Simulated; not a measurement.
## Trial inputs on CaSi2

The reference input for the program (plane-wave DFT with PAW):

```yaml
crystal:
  lattice:
    - [4.1027082805, 0.0, 0.0]
    - [-2.0513541402, 3.5530495952, 0.0]
    - [0.0, 0.0, 4.21125]
  atoms:
    - { symbol: Ca, position: [0.0, 0.0, 0.0] }
    - { symbol: Si, position: [0.33333333, 0.66666667, 0.5] }
    - { symbol: Si, position: [0.66666667, 0.33333333, 0.5] }
basis:
  ecutwfc: 420
kpoints:
  mp_grid: { grid: [6, 6, 4] }
hamiltonian:
  xc: pbe
scf:
  occupations: { method: gaussian, width: 0.1 }
output:
  forces: true
  stress: true
  eigenvalues: true
```

Command:

```bash
dft run input.yaml --threads 1 --pin off --max-ram 1331MiB --backend cpu --events-out ev --progress --plain --runs-dir out
```

The run converges in 6 SCF iterations on 21 irreducible k-points: pressure 0.73 GPa, no gap.

The inputs are trials, many of them unsound on purpose. Their numbers show the effect of the settings and aren't properties of the material. Each trial's input is given as a difference from the reference's; energies are extrapolated to zero smearing where there is one, and pressure is positive in compression.

Trial 1:

```diff
 basis:
-  ecutwfc: 420
+  ecutwfc: "39 Ry"
 scf:
-  occupations: { method: gaussian, width: 0.1 }
+  occupations: { method: fermi_dirac, width: 0.017 }
```

The run converges in 6 SCF iterations on 21 irreducible k-points: energy 0.14 meV per atom below the reference, pressure 0.68 GPa, no gap.

Trial 2:

```diff
 basis:
-  ecutwfc: 420
+  ecutwfc: 500
+  ecutrho_ratio: 8
 hamiltonian:
-  xc: pbe
+  xc: r2scan
```

The run converges in 6 SCF iterations on 21 irreducible k-points: pressure -0.04 GPa, no gap.

Trial 3 (volume scaled):

```diff
 crystal:
   lattice:
-    - [4.1027082805, 0.0, 0.0]
-    - [-2.0513541402, 3.5530495952, 0.0]
-    - [0.0, 0.0, 4.21125]
+    - [4.2606577096, 0.0, 0.0]
+    - [-2.1303288548, 3.6898378134, 0.0]
+    - [0.0, 0.0, 4.3733781573]
 basis:
-  ecutwfc: 420
+  ecutwfc: "17 Ha"
 scf:
+  mixing: { beta: 0.52, ndim: 1 }
+  initial_density: { chi_scale: 0, normalization: atom }
+  max_iter: 100
```

The run converges in 21 SCF iterations on 21 irreducible k-points: energy 35.6 meV per atom above the reference, pressure -4.76 GPa, no gap.

Trial 4 (origin moved):

```diff
 crystal:
   atoms:
-    - { symbol: Ca, position: [0.0, 0.0, 0.0] }
-    - { symbol: Si, position: [0.33333333, 0.66666667, 0.5] }
-    - { symbol: Si, position: [0.66666667, 0.33333333, 0.5] }
+    - { symbol: Ca, position: [0.902, 0.29, 0.148] }
+    - { symbol: Si, position: [1.2353333333, 0.9566666667, 0.648] }
+    - { symbol: Si, position: [1.5686666667, 0.6233333333, 0.648] }
 basis:
+  xc_grid: 2
 kpoints:
-  mp_grid: { grid: [6, 6, 4] }
+  mp_grid: { grid: [2, 5, 1] }
 scf:
+  algorithm: density_mixing
+  max_iter: 100
+magnetization:
+  spin_polarized: true
```

The run converges in 15 SCF iterations on 6 irreducible k-points: energy 652 meV per atom above the reference, pressure 3.33 GPa, largest force 0.852 eV/Å, no gap, cell moment 0.12 μB. It warns that no starting moments were given; that the mesh lowers the symmetry.

Trial 5:

```diff
 basis:
-  ecutwfc: 420
+  ecutwfc: 330
 kpoints:
-  mp_grid: { grid: [6, 6, 4] }
+  mp_grid: { kspacing: 0.34 }
 scf:
-  occupations: { method: gaussian, width: 0.1 }
+  occupations: { method: methfessel_paxton, width: 0.12 }
+  max_iter: 99
 output:
+  force: true
```

The program refuses the input:

```text
Error: YAML parse error: error: line 23 column 3: unknown field `force`, expected one of write_density, write_potential, write_potential_components, volumetric_format, write_bands, fatbands, populations, hubbard, elf, band_densities, bader, dos, optics, efg, charged_corrections, wannier …
```

Next try, without the unknown key:

```diff
 output:
-  force: true
```

The run converges in 6 SCF iterations on 21 irreducible k-points: energy 4.93 meV per atom below the reference, pressure 0.87 GPa, no gap. It warns that the cutoff lies under the recommended one, 420 eV for these potentials.

Wall-clock times with 3 atoms in the input, where recorded: PBE single point (5 runs), 2.1 to 6.2 s each; r2SCAN single point, 10 s. They ran on one thread (processor not recorded). This isn't a like-for-like benchmark. The program was a development build.
